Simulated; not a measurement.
Density of states of a ReB2 cell (a random packing of atoms, relaxed), per eV and atom, broadened by Gaussian smearing of width 0.1 eV and averaged over bins of 0.3 eV, from 8 eV under the Fermi level at most up to where the solved bands end.

These are results of DFT PBE, scalar-relativistic, plane waves, PAW, not measurements.

Plane waves to 420 eV, a k mesh through Γ of 8×7×6 on the computed 12-atom cell and Gaussian smearing (0.10 eV); no spin polarisation.

```
Re B
1.0
     4.10271   -0.46187    0.06939
    -0.44956    5.14489    0.44447
     0.00807    0.39512    5.41707
Re B
4 8
Direct
  0.17563 0.07443 0.94017
  0.58467 0.72239 0.10982
  0.94099 0.06704 0.43999
  0.07833 0.60013 0.76180
  0.90671 0.42172 0.17609
  0.23813 0.48451 0.40160
  0.07477 0.74636 0.24691
  0.69782 0.15822 0.80057
  0.56865 0.69283 0.55091
  0.42292 0.99691 0.59180
  0.47371 0.25026 0.27122
  0.53634 0.44845 0.83282
```

```
E − E_F (eV) total Re 5d B 2p B 2s Re 6s
       -7.90  0.317  0.096  0.140  0.060  0.014
       -7.60  0.226  0.068  0.101  0.040  0.011
       -7.30  0.274  0.083  0.126  0.041  0.016
       -7.00  0.312  0.101  0.143  0.046  0.015
       -6.70  0.352  0.122  0.163  0.043  0.017
       -6.40  0.351  0.134  0.158  0.038  0.014
       -6.10  0.395  0.158  0.178  0.036  0.015
       -5.80  0.382  0.167  0.168  0.027  0.014
       -5.50  0.465  0.214  0.197  0.030  0.016
       -5.20  0.439  0.199  0.192  0.028  0.013
       -4.90  0.499  0.241  0.210  0.027  0.013
       -4.60  0.532  0.271  0.218  0.024  0.010
       -4.30  0.531  0.277  0.213  0.023  0.009
       -4.00  0.634  0.339  0.251  0.024  0.009
       -3.70  0.596  0.324  0.232  0.022  0.008
       -3.40  0.594  0.328  0.228  0.020  0.007
       -3.10  0.579  0.330  0.212  0.019  0.007
       -2.80  0.571  0.333  0.199  0.021  0.007
       -2.50  0.507  0.293  0.179  0.018  0.007
       -2.20  0.480  0.290  0.156  0.017  0.008
       -1.90  0.446  0.270  0.141  0.017  0.007
       -1.60  0.427  0.272  0.120  0.018  0.007
       -1.30  0.456  0.300  0.121  0.017  0.007
       -1.00  0.440  0.296  0.111  0.017  0.006
       -0.70  0.232  0.157  0.058  0.008  0.003
       -0.40  0.306  0.210  0.076  0.010  0.003
       -0.10  0.182  0.127  0.044  0.006  0.002
        0.20  0.217  0.141  0.061  0.008  0.002
        0.50  0.340  0.225  0.093  0.012  0.003
        0.80  0.296  0.201  0.075  0.011  0.003
        1.10  0.348  0.240  0.086  0.013  0.003
        1.40  0.252  0.174  0.061  0.009  0.003
        1.70  0.345  0.231  0.085  0.017  0.005
        2.00  0.388  0.248  0.102  0.023  0.006
        2.30  0.416  0.257  0.114  0.029  0.007
```

The columns after the total are the largest Löwdin projections on the valence shells of the potentials, so they needn't add up, and the weight of a shell that a potential lacks goes to other orbitals. The cell has no gap on the mesh.

Spin-orbit coupling is left out, which matters for the bands of heavy elements.

Cost: 2 runs of about 5 core-minutes in all (earlier runs that led there not counted), on Intel Xeon Platinum 8488C (Sapphire Rapids) (shared hosts).